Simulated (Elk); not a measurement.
# Ge: the cost of one run

Method: DFT LDA, all-electron APW+lo, scalar-relativistic unless said, in Elk 11.2.3 (patched build).

3 further runs of the same task are left out: 3 set aside as unsound or not needed.

## Step 1: Starting point

It takes space group Imma (No. 74, orthorhombic). The conventional cell has a = 4.992 Å, b = 5.302 Å, c = 2.874 Å, α = 90.00°, β = 90.00°, γ = 90.00°. Around Ge (site symmetry mm2) lie 6 Ge at 2.68 to 2.87 Å.

As a file:

```xyz
2
Lattice="-2.4959 2.6509 1.4369 2.4959 -2.6509 1.4369 2.4959 2.6509 -1.4369" Properties=species:S:1:pos:R:3 pbc="T T T"
Ge    2.4959   -1.3254    1.2529
Ge    0.0000    3.9763    0.1841
```

Cartesian axes are those of the input's lattice vectors. The structure goes back to a database entry.

## Step 2: Reference run, ground state, Elk

Contents of elk.in:

```
tasks
  0

xctype
  3

rgkmax
  7.5

gmaxvr
  14.0

lmaxapw
  9

lmaxo
  7

lmaxi
  2

nrmtscf
  1.5

lradstp
  4

nempty
  5

epspot
  1e-06

epsengy
  0.0001

maxscl
  150

swidth
  0.002

sppath
  './'

avec
  -4.71656365500 5.00940506390 2.71543628560
  4.71656365500 -5.00940506390 2.71543628560
  4.71656365500 5.00940506390 -2.71543628560

atoms
  1
  'Ge.in'
  2
  0.185943000000 0.935943000000 0.250000000000   0.000 0.000 0.000
  0.814057000000 0.064057000000 0.750000000000   0.000 0.000 0.000

ngridk
  12 12 12
```

The species files are Elk's own, with muffin-tin radii of Ge 2.33 bohr.

Command:

```bash
$ OMP_NUM_THREADS=1 elk
```

What time and memory should one allow on 1 thread of Arm Neoverse V2, shared host?

About 54 s, with a peak of 0.08 GiB.
